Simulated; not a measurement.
**GePb3O5: the band gap up the ladder of functionals**

An exercise on one series of results from a longer session: the logs are not shown, and one member is left open.

Program: an electronic-structure code. PAW datasets, plane waves. No spin polarisation and no zero-point or thermal motion.

## The structure to begin with

The cell was relaxed beforehand with r2SCAN+rVV10.

It is orthorhombic, Cmm2 (No. 35); a = 7.430 Å, b = 7.553 Å, c = 5.439 Å in the conventional setting, 16.96 Å³ an atom. Around Ge lie 4 O at 1.75–1.76 Å; around Pb lie 5 O at 2.28–2.59 Å; around Pb lie 6 O at 2.55–2.67 Å; around O lie 1 Ge at 1.76 Å and 3 Pb at 2.53–2.56 Å; around O lie 1 Ge at 1.75 Å and 3 Pb at 2.55–2.59 Å.

Structure file:

```cif
data_structure
_symmetry_space_group_name_H-M 'Cmm2'
_symmetry_Int_Tables_number 35
_cell_length_a 7.4295
_cell_length_b 7.5533
_cell_length_c 5.4391
_cell_angle_alpha 90.000
_cell_angle_beta 90.000
_cell_angle_gamma 90.000
_cell_volume 305.23
loop_
_atom_site_label
_atom_site_type_symbol
_atom_site_symmetry_multiplicity
_atom_site_Wyckoff_symbol
_atom_site_fract_x
_atom_site_fract_y
_atom_site_fract_z
_atom_site_occupancy
Ge1 Ge 2 a 0.00000 0.00000 0.51719 1
Pb1 Pb 2 b 0.50000 0.00000 0.54697 1
Pb2 Pb 4 c 0.25000 0.25000 0.02205 1
O1 O 4 e 0.50000 0.31314 0.71010 1
O2 O 4 d 0.80895 0.00000 0.32762 1
O3 O 2 b 0.50000 0.00000 0.96637 1
```

Set-up of the first run:

File input.yaml:

```yaml
crystal:
  lattice:
    - [3.7147720003, -3.7766670356, 0.0]
    - [3.7147720003, 3.7766670356, 0.0]
    - [0.0, 0.0, 5.4390517794]
  atoms:
    - { symbol: Ge, position: [0.0, 0.0, 0.4828073526] }
    - { symbol: Pb, position: [0.5, 0.5, 0.4530311273] }
    - { symbol: Pb, position: [0.5, 0.0, 0.9779494263] }
    - { symbol: Pb, position: [0.0, 0.5, 0.9779494263] }
    - { symbol: O, position: [0.8131419129, 0.1868580871, 0.2899001119] }
    - { symbol: O, position: [0.8089545152, 0.8089545152, 0.6723773217] }
    - { symbol: O, position: [0.1910454848, 0.1910454848, 0.6723773217] }
    - { symbol: O, position: [0.1868580871, 0.8131419129, 0.2899001119] }
    - { symbol: O, position: [0.5, 0.5, 0.0336268006] }
kpoints:
  mp_grid: { grid: [6, 6, 6] }
  band_path:
    path:
      - [[0.0, 0.0, 0.0], [0.5, -0.5, 0.0], [0.5081272511005, -0.4918727488995, 0.0]]
      - [[0.4918727488995, 0.4918727488995, 0.0], [0.0, 0.0, 0.0], [0.0, 0.0, -0.5], [0.4918727488995, 0.4918727488995, -0.5]]
      - [[0.5081272511005, -0.4918727488995, -0.5], [0.5, -0.5, -0.5], [0.5, -0.5, 0.0]]
      - [[0.0, 0.0, 0.0], [0.5, -2.702599303673e-17, 0.0], [0.5, -2.702599303673e-17, -0.5], [0.0, 0.0, -0.5], [0.5, -0.5, -0.5]]
    npoints: 10
hamiltonian:
  xc: pbe
scf:
  occupations: { method: fermi_dirac, width: 0.02 }
  n_extra_bands: 6
output:
  forces: true
  stress: true
  eigenvalues: true
  write_density: true
  write_potential: true
  elf: true
  volumetric_format: npy
```

The run is started by

```bash
$ dft run input.yaml --threads 4 --pin off --max-ram 6451MiB --backend cpu --events-out ev --progress --plain --runs-dir out
```

Steps of the session up to this table: Band structure with PBE; Single point with r2SCAN; Single point with HSE06; PBE+SOC at the same geometry; PBE0 at the same geometry.

One table of the session follows, with a row left open; its other results are not shown here.

| level | gap (eV) |
| --- | --- |
| PBE | 1.71 |
| r2SCAN | 2.07 |
| HSE06 | 2.61 |
| PBE+SOC | ? |
| PBE0 | 3.27 |

Estimate the missing values for PBE+SOC.

**Answer.** gap (eV): 1.52. In the column «gap (eV)» it is the lowest.

Meshes: PBE 6×6×6, r2SCAN 6×6×6, HSE06 4×4×4, PBE+SOC 6×6×6, PBE0 4×4×4

What this shows: PBE+SOC gives the least gap, 1.52 eV, and PBE0 the largest, 3.27 eV. PBE reaches 66 % of the HSE06 value, and r2SCAN 79 %. PBE0 lies 0.67 eV above HSE06, which differs from it by screening the long-range exchange.

Limits of these values: Warnings in the runs' records: stress exchange threshold loose, stress scf threshold loose.

Timing: 5 timed runs behind this (inputs of 9 atoms) needed 45 s to 9.1 min of wall time each (median 2.9 min), on 4 threads of Intel Xeon at 2.5 GHz (Skylake/Cascade Lake). Of these: PBE band structure, 45 s; r2SCAN single point, 48 s; HSE06 single point, 9 min; PBE0 single point, 9.1 min. This isn't a like-for-like benchmark. The hosts were shared with other jobs. The program was a development build.
